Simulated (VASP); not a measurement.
# SnS (Fm-3m) in VASP: a series of runs

Aim: see how the results for SnS move with the level of theory and the settings. Levels: PBE, LDA. Tasks: relaxation of cell and atoms.

Program: VASP 6.6.1. These are calculated values, not measurements. Logs are shortened: lines on timing, memory, paths and dates and some standing lists are left out, and cuts for length are marked.

## Step 1: Starting point

Symmetry: Fm-3m, No. 225, cubic system. The conventional cell has a = 5.850 Å, b = 5.850 Å, c = 5.850 Å, α = 90.00°, β = 90.00°, γ = 90.00°. Around Sn (site symmetry m-3m) lie 6 S at 2.92 Å. S (site symmetry m-3m) has 6 Sn at 2.92 Å as nearest neighbours.

Measurements of this composition are mostly on another form, of space group No. 62.

## Step 2: Relaxation of cell and atoms, PBE

Contents of INCAR:

```
SYSTEM = SnS
ALGO = Normal
EDIFF = 1E-7
EDIFFG = -0.005
ENCUT = 600
GGA = PE
IBRION = 2
ISIF = 3
ISMEAR = 0
LASPH = .TRUE.
LCHARG = .FALSE.
LREAL = .FALSE.
LWAVE = .FALSE.
NELM = 80
NSW = 90
PREC = Accurate
SIGMA = 0.03
```

Contents of KPOINTS:

```
k-points
0
G
  10 10 10
  0 0 0
```

Contents of POSCAR:

```
SnS                                     
1.0
   -0.0000000000      2.9247862335      2.9247862335
    2.9247862335      0.0000000000      2.9247862335
    2.9247862335      2.9247862335     -0.0000000000
  Sn              S             
     1     1
Direct
     0.5000000000000000    0.5000000000000000    0.5000000000000000
     0.0000000000000000    0.0000000000000000    0.0000000000000000
```

Potentials or basis: VASP PAW PBE potentials, release 64 (Sn_d, S).

Launch:

```bash
cat potpaw_PBE.64/Sn_d/POTCAR potpaw_PBE.64/S/POTCAR > POTCAR
mpirun -np 1 vasp_std > vasp.out
```

OUTCAR:

```text
SYSTEM = SnS
   EDIFF = 1E-7
   EDIFFG = -0.005
   ENCUT = 600
   GGA = PE
   IBRION = 2
   ISIF = 3
   ISMEAR = 0
   LASPH = .TRUE.
   LREAL = .FALSE.
   NELM = 80
   NSW = 90
   PREC = Accurate

 ion  position               nearest neighbor table
   1  0.500  0.500  0.500-   2 2.92   2 2.92   2 2.92   2 2.92   2 2.92   2 2.92
   2  0.000  0.000  0.000-   1 2.92   1 2.92   1 2.92   1 2.92   1 2.92   1 2.92

  LATTYP: Found a face centered cubic cell.
 ALAT       =     5.8495724670

  Lattice vectors:

 A1 = (   0.0000000000,   2.9247862335,   2.9247862335)
 A2 = (   2.9247862335,   0.0000000000,   2.9247862335)
 A3 = (   2.9247862335,   2.9247862335,   0.0000000000)

Analysis of symmetry for initial positions (statically):
=====================================================================
 Subroutine PRICEL returns:
 Original cell was already a primitive cell.

 Routine SETGRP: Setting up the symmetry group for a
 face centered cubic supercell.

 Subroutine GETGRP returns: Found 48 space group operations
 (whereof 48 operations were pure point group operations)
 out of a pool of 48 trial point group operations.

The static configuration has the point symmetry O_h .

Analysis of symmetry for dynamics (positions and initial velocities):
=====================================================================
 Subroutine PRICEL returns:
 Original cell was already a primitive cell.

 Routine SETGRP: Setting up the symmetry group for a
 face centered cubic supercell.

 Subroutine GETGRP returns: Found 48 space group operations
 (whereof 48 operations were pure point group operations)
 out of a pool of 48 trial point group operations.

The dynamic configuration has the point symmetry O_h .

 Subroutine INISYM returns: Found 48 space group operations
 (whereof 48 operations are pure point group operations),
 and found     1 'primitive' translations

----------------------------------------------------------------------------------------

                                     Primitive cell

  volume of cell :      50.0394

  direct lattice vectors                    reciprocal lattice vectors
     0.000000000  2.924786233  2.924786233    -0.170952665  0.170952665  0.170952665
     2.924786233  0.000000000  2.924786233     0.170952665 -0.170952665  0.170952665
     2.924786233  2.924786233  0.000000000     0.170952665  0.170952665 -0.170952665

  length of vectors
     4.136272358  4.136272358  4.136272358     0.296098701  0.296098701  0.296098701

  position of ions in fractional coordinates (direct lattice)
     0.500000000  0.500000000  0.500000000
     0.000000000  0.000000000  0.000000000

  ion indices of the primitive-cell ions
   primitive index   ion index
                 1           1
                 2           2

----------------------------------------------------------------------------------------

 KPOINTS: k-points

Automatic generation of k-mesh.
 Grid dimensions read from file:
 generate k-points for:   10   10   10

 Generating k-lattice:

  Cartesian coordinates                     Fractional coordinates (reciprocal lattice)
    -0.017095266  0.017095266  0.017095266     0.100000000  0.000000000  0.000000000
     0.017095266 -0.017095266  0.017095266     0.000000000  0.100000000  0.000000000
     0.017095266  0.017095266 -0.017095266     0.000000000  0.000000000  0.100000000

  Length of vectors
     0.029609870  0.029609870  0.029609870

  Shift w.r.t. Gamma in fractional coordinates (k-lattice)
     0.000000000  0.000000000  0.000000000

 Subroutine IBZKPT returns following result:
 ===========================================

 Found     47 irreducible k-points:

 Following reciprocal coordinates:
            Coordinates               Weight
  0.000000  0.000000  0.000000      1.000000
  0.100000  0.000000  0.000000      8.000000
  0.200000  0.000000  0.000000      8.000000
  0.300000  0.000000  0.000000      8.000000
  0.400000  0.000000  0.000000      8.000000
  0.500000  0.000000  0.000000      4.000000
[... 16 lines left out ...]
  0.300000  0.300000  0.000000      6.000000
  0.400000  0.300000  0.000000     24.000000
 [... further k-points ...]
   k-points           NKPTS =     47   k-points in BZ     NKDIM =     47   number of bands    NBANDS=     14
   number of dos      NEDOS =    301   number of ions     NIONS =      2
   total plane-waves  NPLWV =  46656
   dimension x,y,z NGX =    36 NGY =   36 NGZ =   36
   dimension x,y,z NGXF=    72 NGYF=   72 NGZF=   72
   ions per type =               1   1
   NGX,Y,Z   is equivalent  to a cutoff of  14.47, 14.47, 14.47 a.u.
   NGXF,Y,Z  is equivalent  to a cutoff of  28.94, 28.94, 28.94 a.u.
 SYSTEM =  SnS
   PREC   = accura    normal or accurate (medium, high low for compatibility)
   ISTART =      0    job   : 0-new  1-cont  2-samecut
   ICHARG =      2    charge: 1-file 2-atom 10-const
   ISPIN  =      1    spin polarized calculation?
   LNONCOLLINEAR =      F non collinear calculations
   LSORBIT =      F    spin-orbit coupling
   LASPH  =      T    aspherical Exc in radial PAW
   ENCUT  =  600.0 eV  44.10 Ry    6.64 a.u.   8.26  8.26  8.26*2*pi/ulx,y,z
   NELM   =     80;   NELMIN=  2; NELMDL= -5     # of ELM steps
   EDIFF  = 0.1E-06   stopping-criterion for ELM
   LREAL  =      F    real-space projection
   EDIFFG = -.5E-02   stopping-criterion for IOM
   NSW    =     90    number of steps for IOM
   IBRION =      2    ionic relax: 0-MD 1-quasi-New 2-CG
   NFREE  =      1    steps in history (QN), initial steepest desc. (CG)
   ISIF   =      3    stress and relaxation
   ISYM   =      2    0-nonsym 1-usesym 2-fastsym
   POTIM  = 0.5000    time-step for ionic-motion
   TEBEG  =    0.0;   TEEND  =   0.0 temperature during run
   PSTRESS=    0.0 pullay stress
   NELECT =      20.0000    total number of electrons
   NUPDOWN=      -1.0000    fix difference up-down
   EMIN   =  10.00;   EMAX   =-10.00  energy-range for DOS
   EFERMI =   0.00;   METHOD = LEGACY
   ISMEAR =     0;   SIGMA  =   0.03  broadening in eV -4-tet -1-fermi 0-gaus
   EFERMI_NEDOS =   21; number of points for ismear=-14 and -15
   IALGO  =     38    algorithm
   IMIX   =      4    mixing-type and parameters
     AMIX     =   0.40;   BMIX     =  1.00
     AMIX_MAG =   1.60;   BMIX_MAG =  1.00
  volume/ion in A,a.u.               =      25.02       168.84
  Fermi-wavevector in a.u.,A,eV,Ry     =   1.205908  2.278835 19.785771  1.454213
  Thomas-Fermi vector in A             =   2.341590
   LORBIT       =      0    0 simple, 1 ext, 2 COOP (PROOUT), +10 PAW based schemes
   GGA     = PE    functional components
   LHFCALC =     F    Hartree Fock is set to
   AEXX    =    0.0000 exact exchange contribution
   IVDW    =     0    specifies the selected vdW correction
   LEPSILON=     F    determine dielectric tensor
   LRPA    =     F    only Hartree local field effects (RPA)
 conjugate gradient relaxation of ions
 non-spin polarized calculation
 Gauss-broadening in eV      SIGMA  =   0.03
  energy-cutoff  :      600.00
  volume of cell :       50.04
 maximum number of plane-waves:      1695
 NGX is ok and might be reduce to    36
   NGX = 17   NGY = 17   NGZ = 17

 number of electron      20.0000003 magnetization

 Free energy of the ion-electron system (eV)
  ---------------------------------------------------
  ext. energy  EPLUGINS =         0.00000000
  ---------------------------------------------------
  free energy    TOTEN  =        -8.77908521 eV

  energy without entropy =       -8.77908521  energy(sigma->0) =       -8.77908521

 E-fermi :   6.5234     XC(G=0):  -9.7004

 val. band max:        6.3425768795   @ k =   0.5000   0.0000   0.0000
 cond. band min:       6.8057681725   @ k =  -0.4000   0.1000   0.0000
 fundamental gap:      0.4631912930
 Fermi energy:         6.5233679421

 k-point     1 :       0.0000    0.0000    0.0000
  band No.  band energies     occupation
      1     -15.3426      2.00000
      2     -15.3426      2.00000
      3     -15.3426      2.00000
      4     -15.3332      2.00000
      5     -15.3332      2.00000
      6      -7.5160      2.00000
      7       1.4021      2.00000
      8       3.7978      2.00000
      9       3.7978      2.00000
     10       3.7978      2.00000
     11      11.0163      0.00000
     12      11.0163      0.00000
     13      11.0163      0.00000
     14      12.3132      0.00000

 k-point     2 :       0.1000    0.0000    0.0000
  band No.  band energies     occupation
      1     -15.3423      2.00000
      2     -15.3416      2.00000
      3     -15.3416      2.00000
      4     -15.3334      2.00000
      5     -15.3334      2.00000
      6      -7.4383      2.00000
      7       0.9513      2.00000
      8       3.8092      2.00000
      9       3.8092      2.00000
     10       4.1776      2.00000
     11      10.2776      0.00000
     12      10.4332      0.00000
     13      10.4332      0.00000
     14      12.4254      0.00000

 k-point     3 :       0.2000    0.0000    0.0000
  band No.  band energies     occupation
      1     -15.3415      2.00000
      2     -15.3407      2.00000
      3     -15.3407      2.00000
      4     -15.3323      2.00000
      5     -15.3323      2.00000
      6      -7.2185      2.00000
      7       0.0582      2.00000
      8       3.8461      2.00000
      9       3.8461      2.00000
     10       4.8657      2.00000
     11       9.1082      0.00000
     12       9.4438      0.00000
     13       9.4438      0.00000
     14      12.5647      0.00000
[... 324 lines left out ...]
 k-point    23 :       0.3000    0.3000    0.0000
  band No.  band energies     occupation
      1     -15.3527      2.00000
      2     -15.3485      2.00000
      3     -15.3273      2.00000
      4     -15.3273      2.00000
      5     -15.3265      2.00000
      6      -6.7049      2.00000
      7      -0.2415      2.00000
      8       2.8737      2.00000
      9       2.8737      2.00000
     10       3.6410      2.00000
     11       9.1734      0.00000
     12      10.0379      0.00000
     13      11.0159      0.00000
     14      11.0159      0.00000

 k-point    24 :       0.4000    0.3000    0.0000
  band No.  band energies     occupation
      1     -15.3569      2.00000
      2     -15.3483      2.00000
      3     -15.3281      2.00000
      4     -15.3247      2.00000
      5     -15.3223      2.00000
      6      -6.4727      2.00000
      7      -0.4464      2.00000
      8       2.3913      2.00000
      9       2.7742      2.00000
     10       3.2647      2.00000
     11       9.6797      0.00000
     12      10.0223      0.00000
     13      10.8358      0.00000
     14      11.2826      0.00000

 [... further k-points ...]
[... 5 lines left out ...]
  --------------------------------------------------------------------------------------
  -------------------------------------------------------------------------------------
  Total       -0.0097931     -0.0097931     -0.0097931      0.0000000      0.0000000      0.0000000
  in kB       -0.3135587     -0.3135587     -0.3135587      0.0000000      0.0000000      0.0000000
  external PRESSURE =      -0.3135587 kB  Pullay stress =       0.0000000 kB

 VOLUME and BASIS-vectors are now :
 -----------------------------------------------------------------------------
  energy-cutoff  :      600.00
  volume of cell :       50.04
      direct lattice vectors                 reciprocal lattice vectors
     0.000000000  2.924786233  2.924786233    -0.170952665  0.170952665  0.170952665
     2.924786233  0.000000000  2.924786233     0.170952665 -0.170952665  0.170952665
     2.924786233  2.924786233  0.000000000     0.170952665  0.170952665 -0.170952665

 POSITION                                       TOTAL-FORCE (eV/Angst)
 -----------------------------------------------------------------------------------
      2.92479      2.92479      2.92479        -0.000000      0.000000      0.000000
      0.00000      0.00000      0.00000         0.000000     -0.000000     -0.000000
 -----------------------------------------------------------------------------------
    total drift:                                0.000000      0.000000      0.000000

  FREE ENERGIE OF THE ION-ELECTRON SYSTEM (eV)
  ---------------------------------------------------
  free  energy   TOTEN  =        -8.7790852051 eV

  energy  without entropy=       -8.7790852051  energy(sigma->0) =       -8.77908521

 reached required accuracy - stopping structural energy minimisation
```

Wall time 34 s (1 thread of Intel Xeon Platinum 8375C at 2.90GHz (Ice Lake), shared host); peak memory 0.22 GiB.

What came out:

```yaml
Free_energy: -8.7791 eV
Pressure_after_relaxing: 0.0 GPa
Band_gap_on_the_k_mesh: 0.46 eV, indirect (least direct gap 0.51 eV)
```

Final structure:
```
Sn S
1.0
     0.00000    2.92479    2.92479
     2.92479    0.00000    2.92479
     2.92479    2.92479    0.00000
Sn S
1 1
Direct
  0.50000 0.50000 0.50000
  0.00000 0.00000 0.00000
```

Caveat: the relaxation stopped at its first step, so nothing moved; spin-orbit coupling is left out, which moves the levels of the heavy elements.

## Step 3: Relaxation of cell and atoms, LDA

This run uses another cell than the first one, of 24.39 Å³/atom, 0.975 times its volume.

Contents of INCAR:

```
PREC     = Accurate       # precision mode
ENCUT    = 600            # plane-wave cutoff, eV
EDIFF    = 1E-6           # SCF threshold, eV
ISMEAR   = 0              # smearing method
SIGMA    = 0.03           # smearing width, eV
LREAL    = F              # projectors in reciprocal space
LASPH    = T              # aspherical terms in the spheres
NELM     = 80             # most SCF steps
ALGO     = Normal         # electronic algorithm
ISIF     = 3              # what is computed and relaxed
LWAVE    = F              # write WAVECAR
LCHARG   = F              # write CHGCAR
GGA      = CA             # functional
IBRION   = 2              # ionic algorithm
NSW      = 90             # ionic steps
EDIFFG   = -0.01          # ionic threshold
```

Contents of KPOINTS:

```
regular mesh
0
Gamma
  10 10 10
```

Contents of POSCAR:

```
SnS
1.0
    0.0000000000      2.9000000000      2.9000000000
    2.9000000000      0.0000000000      2.9000000000
    2.9000000000      2.9000000000      0.0000000000
Sn S
1 1
Direct
    0.5000000000      0.5000000000      0.5000000000
    0.0000000000      0.0000000000      0.0000000000
```

Potentials or basis: VASP PAW LDA potentials, release 64 (Sn_d, S).

Launch:

```bash
cat potpaw_LDA.64/Sn_d/POTCAR potpaw_LDA.64/S/POTCAR > POTCAR
mpirun -np 1 vasp_std > vasp.out
```

OUTCAR:

```text
PREC = Accurate
   ENCUT = 600
   EDIFF = 1E-6
   ISMEAR = 0
   LREAL = F
   LASPH = T
   NELM = 80
   ISIF = 3
   GGA = CA
   IBRION = 2
   NSW = 90
   EDIFFG = -0.01

 ion  position               nearest neighbor table
   1  0.500  0.500  0.500-   2 2.90   2 2.90   2 2.90   2 2.90   2 2.90   2 2.90
   2  0.000  0.000  0.000-   1 2.90   1 2.90   1 2.90   1 2.90   1 2.90   1 2.90

  LATTYP: Found a face centered cubic cell.
 ALAT       =     5.8000000000

  Lattice vectors:

 A1 = (   0.0000000000,   2.9000000000,   2.9000000000)
 A2 = (   2.9000000000,   0.0000000000,   2.9000000000)
 A3 = (   2.9000000000,   2.9000000000,   0.0000000000)

Analysis of symmetry for initial positions (statically):
=====================================================================
 Subroutine PRICEL returns:
 Original cell was already a primitive cell.

[... 261 lines left out ...]

 k-point     1 :       0.0000    0.0000    0.0000
  band No.  band energies     occupation
      1     -14.4836      2.00000
      2     -14.4836      2.00000
      3     -14.4836      2.00000
      4     -14.4820      2.00000
      5     -14.4820      2.00000
      6      -7.3263      2.00000
      7       2.3464      2.00000
      8       4.3026      2.00000
      9       4.3026      2.00000
     10       4.3026      2.00000
     11      11.9908      0.00000
     12      11.9908      0.00000
     13      11.9908      0.00000
     14      12.8886      0.00000
[... 377 lines left out ...]
      1     -14.5191      2.00000
      2     -14.4924      2.00000
      3     -14.4731      2.00000
      4     -14.4579      2.00000
      5     -14.4562      2.00000
      6      -6.0557      2.00000
      7      -0.0111      2.00000
      8       2.7415      2.00000
      9       3.1501      2.00000
     10       3.7819      2.00000
     11      10.2438      0.00000
     12      10.8680      0.00000
     13      11.7784      0.00000
     14      12.2584      0.00000

 [... further k-points ...]
[... 5 lines left out ...]
  --------------------------------------------------------------------------------------
  -------------------------------------------------------------------------------------
  Total        0.0140450      0.0140450      0.0140450      0.0000000      0.0000000      0.0000000
  in kB        0.4870320      0.4870320      0.4870320      0.0000000      0.0000000      0.0000000
  external PRESSURE =       0.4870320 kB  Pullay stress =       0.0000000 kB
[... 17 lines left out ...]
  FREE ENERGIE OF THE ION-ELECTRON SYSTEM (eV)
  ---------------------------------------------------
  free  energy   TOTEN  =       -10.0419398637 eV

  energy  without entropy=      -10.0419398637  energy(sigma->0) =      -10.04193986

 reached required accuracy - stopping structural energy minimisation
```

CONTCAR:

```text
SnS
   1.00000000000000
    -0.0000000000000000    2.8480547721720346    2.8480547721720346
     2.8480547721720346   -0.0000000000000000    2.8480547721720346
     2.8480547721720346    2.8480547721720346    0.0000000000000000
  Sn              S
     1     1
Direct
     0.5000000000000000    0.5000000000000000    0.5000000000000000
     0.0000000000000000    0.0000000000000000    0.0000000000000000

  0.00000000E+00  0.00000000E+00  0.00000000E+00
  0.00000000E+00  0.00000000E+00  0.00000000E+00
```

It took 30 s on 1 thread of Intel Xeon 6975P-C (Granite Rapids), shared host; peak memory 0.19 GiB.

Results:

```yaml
Free_energy: -10.0419 eV
Relaxed_volume: 23.10 Å³/atom
Relaxed_cell: a = 4.028 Å, b = 4.028 Å, c = 4.028 Å, α = 60.00°, β = 60.00°, γ = 60.00°
Space_group_after_relaxing_to_0.05_Å: Fm-3m (No. 225)
Energy_gained_by_relaxing: 13.3 meV/atom
Ionic_steps: 3
Pressure_after_relaxing: 0.0 GPa
Band_gap_on_the_k_mesh: 0.47 eV, direct
```

The path:
| step | energy change (eV) | largest force (eV/Å) | pressure (GPa) | volume (Å³) |
| --- | --- | --- | --- | --- |
| 1 | 0.0000 | 0.0000 | -3.16 | 48.78 |
| 2 | -0.0240 | 0.0000 | 1.09 | 45.46 |
| 3 | -0.0266 | 0.0000 | 0.05 | 46.20 |

Final structure:
```xyz
2
Lattice="0.0000 2.8481 2.8481 2.8481 0.0000 2.8481 2.8481 2.8481 0.0000" Properties=species:S:1:pos:R:3 pbc="T T T"
Sn    2.8481    2.8481    2.8481
S     0.0000    0.0000    0.0000
```

Caveat: spin-orbit coupling is left out, which moves the levels of the heavy elements.

[end of part 1 of 2]
